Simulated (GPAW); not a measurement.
Runs of GPAW 26.7.0 on TaSe2. Symmetry: P-3m1, No. 164, trigonal system. The conventional cell has a = 3.510 Å, b = 3.510 Å, c = 6.600 Å, α = 90.00°, β = 90.00°, γ = 120.00°. Around Ta (site symmetry -3m) lie 6 Se at 2.60 Å. Se (site symmetry 3m) has 3 Ta at 2.60 Å as nearest neighbours. The cell is a database's computed one.

```csv
level,potentials or basis,cell,optimizer,fmax,max steps,target pressure,gap on the mesh (eV),pressure (GPa),relaxed volume (Å³/atom),largest force (eV/Å)
PBEsol+D4,"PAW data sets generated in the run's folder for this functional, pw",relaxed,FIRE,0.01 eV/Å,40,-,none,0.0,(a),0.01
PBE+D4,"GPAW PAW data sets (gpaw-data 1.2.1), pw",relaxed,BFGS,0.02 eV/Å,40,-,none,0.0,21.43,0.01
PBEsol+D3(BJ),"PAW data sets generated in the run's folder for this functional, pw",relaxed,BFGS,0.02 eV/Å,40,-,none,0.0,19.66,0.01
RPBE+D3(BJ),"the program's PAW data sets (release 1.2.1) made for this functional, pw",relaxed to 5 GPa,BFGS,0.02 eV/Å,60,5 GPa,none,5.0,-,-
```

Alike in all rows: task relaxation of cell and atoms; no spin polarisation; k mesh 9 × 9 × 4; cutoff (eV) 600; smearing fermi-dirac 0.05 eV.

Problem. Fill in the values left out.

Solution. (a) 20.42.

Caveats: the real-space grid changes only in steps as the cell moves; the volume moved by over 15 % at a fixed basis, so the end points are rough (some runs).

A k mesh can miss the band edges, and the runs leave out spin-orbit coupling on Se, Ta.

A gap of «none» marks a metal or a gap under the smearing width.

Wall-clock times with 3 atoms in the input: RPBE+D3(BJ) cell relaxation, 4.8 min; PBEsol+D3(BJ) cell relaxation, 7.1 min; PBE+D4 cell relaxation, 14 min; PBEsol+D4 cell relaxation, 28 min. They ran on one thread of Arm Neoverse V1 or Intel Xeon Platinum 8488C (Sapphire Rapids). Each time covers all that its run computed. The hosts were shared with other jobs.
